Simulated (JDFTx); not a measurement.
WN2 under changes of volume

One of the cells (9.578 Å³/atom); the others are scaled copies at fixed shape and fractional positions:

```
W N
1.0
     2.91641    0.00000    0.00000
    -1.45821    2.52569    0.00000
     0.00000    0.00000    3.90111
W N
1 2
Cartesian
  1.4582 0.8419 1.9506
  0.0000 0.0000 0.7090
  0.0000 0.0000 3.1921
```

The cell comes from a database or a generator and needn't be the stable form of this composition.

* Program: JDFTx 1.7.0 (patched build)
* Functional: PBEsol
* Potentials or basis: PseudoDojo-SR-PBEsol-0.4.1-standard with smoothed tails
* Cutoff: 1143 eV
* Density cutoff: 9143 eV
* k mesh: 10 × 10 × 7
* Occupations: fermi-dirac, width 0.05 eV
* Spin: no spin polarisation

```csv
volume (Å³/atom),energy over the lowest point (meV/atom),pressure (GPa),gap on the mesh (eV),largest force (eV/Å)
9.004,?,?,?,?
9.195,7.71,10.8,1.67,0.025
9.387,0.00,2.2,1.64,0.060
9.578,2.02,-5.5,1.57,0.138
9.770,12.77,-12.4,1.50,0.209
9.962,31.34,-18.6,1.43,0.275
10.153,56.91,-24.1,1.36,0.336
```

**Question.** What does the run at 9.004 Å³/atom give?

**Answer.** Energy over the lowest point 26.27 meV/atom; pressure 20.3 GPa; gap on the mesh 1.70 eV; largest force 0.116 eV/Å.

Worked out: A Birch-Murnaghan fit of order 3 (a polynomial in V^(-2/3)) to the other rows has its minimum at 9.44 Å³/atom with B0 = V·E''(V) = 387 GPa and B' = 4.2 at fixed shape and positions, which overstates the stiffness. It gives 26.09 meV/atom at 9.004 Å³/atom, against the run's 26.27, and -dE/dV = 20.2 GPa, against 20.3. A parabola through the other rows of the gap, of slope -1.7 eV per unit of ln V there, extrapolates to 1.72 eV, against the run's 1.70.

Energies are extrapolated to zero smearing.

Caveats: spin-orbit coupling is left out, which moves the levels of the heavy elements; an odd mesh through Γ misses points on the zone boundary, where band edges often lie.

Cost: 7 timed runs behind this (PBEsol equation of state; inputs of 3 atoms) needed 45 to 68 s of wall time each (median 63 s), on one thread of Intel Xeon 6975P-C (Granite Rapids). Launch command: `jdftx -c 1 -i WN2.in -o WN2.out`. The hosts were shared, so the times are rough.
